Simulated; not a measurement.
## A trial form of NiGe

All numbers below come from an electronic-structure code, DFT PBE, scalar-relativistic, plane waves, PAW. Cutoff 420 eV, Gaussian smearing, Γ-centred meshes. Cell and atoms relax first on a coarse mesh, the cell is then made exact in the group found at 0.06 to 0.08 Å, and last on a converged mesh; the steps can't lower the symmetry of their start. Collinear spin, starting moments Ni 2.0 μB; the moments died out early, so the last step has no spin.

The cell of NiGe is invented: species swapped into a database cell of CrC (P-6m2, No. 187), with Ge on the Cr sites and Ni on the C sites. Its size is a rough estimate.

```cif
data_structure
_symmetry_space_group_name_H-M 'P-6m2'
_symmetry_Int_Tables_number 187
_cell_length_a 3.0478
_cell_length_b 3.0478
_cell_length_c 2.9517
_cell_angle_alpha 90.000
_cell_angle_beta 90.000
_cell_angle_gamma 120.000
_cell_volume 23.75
loop_
_atom_site_label
_atom_site_type_symbol
_atom_site_symmetry_multiplicity
_atom_site_Wyckoff_symbol
_atom_site_fract_x
_atom_site_fract_y
_atom_site_fract_z
_atom_site_occupancy
Ni1 Ni 1 b 0.00000 0.00000 0.50000 1
Ge1 Ge 1 e 0.66667 0.33333 0.00000 1
```

Formation energies are uncorrected and refer to the elements' standard structures at the same level.

Problem. Where does the relaxation end?

Solution. The symmetry stays P-6m2 (No. 187). The end has the tungsten carbide type. The volume per atom grows by 22.6 %, from 11.9 to 14.6 Å³. The shortest distance goes from 2.30 Å (Ni–Ge) to 2.45 Å (Ni–Ge). The ratio c/a of the conventional cell changes by a factor of 0.77. Conventional cell: a = 3.565 Å, c = 2.645 Å. Around Ni lie 6 Ge at 2.45 Å and 2 Ni at 2.65 Å; Ge has 6 Ni at 2.45 Å and 2 Ge at 2.65 Å.

```yaml
crystal:
  lattice:
    - [3.56507, 0.00000, 0.00000]
    - [-1.78253, 3.08744, 0.00000]
    - [0.00000, 0.00000, 2.64539]
  atoms:
    - { symbol: Ni, position: [0.00000, 0.00000, 0.50000] }
    - { symbol: Ge, position: [0.66667, 0.33333, 0.00000] }
```

Problem. Give its energy and gap.

Solution. The energy over the elements is −0.15 eV/atom and the gap on the 12×12×16 mesh of the 2-atom cell is 0 eV (a metal).

The last run used Gaussian smearing of 0.10 eV. Trial moments died out on the coarse mesh, so the last step has no spin; another magnetic start might hold. Symmetry constrained the relaxation, so the result can be a saddle point. Another cell of the same search, in P6_3/mmc, lies 129 meV/atom lower, so this cell isn't the stable form at this level. A cell as deposited in COD, relaxed alike (Pnma), lies 29 meV/atom below the lowest cell that the search refined.

Time and hardware: 4 of the runs behind this (PBE cell relaxation; inputs of 2 to 8 atoms) took 45 s to 5.4 min of wall time each, on one thread of Arm Neoverse V1. Launch command: `dft run input.yaml --threads 1 --pin off --max-ram 2560MiB --backend cpu --events-out ev --progress --plain --runs-dir out`. The hosts were shared, and the program was a development build.
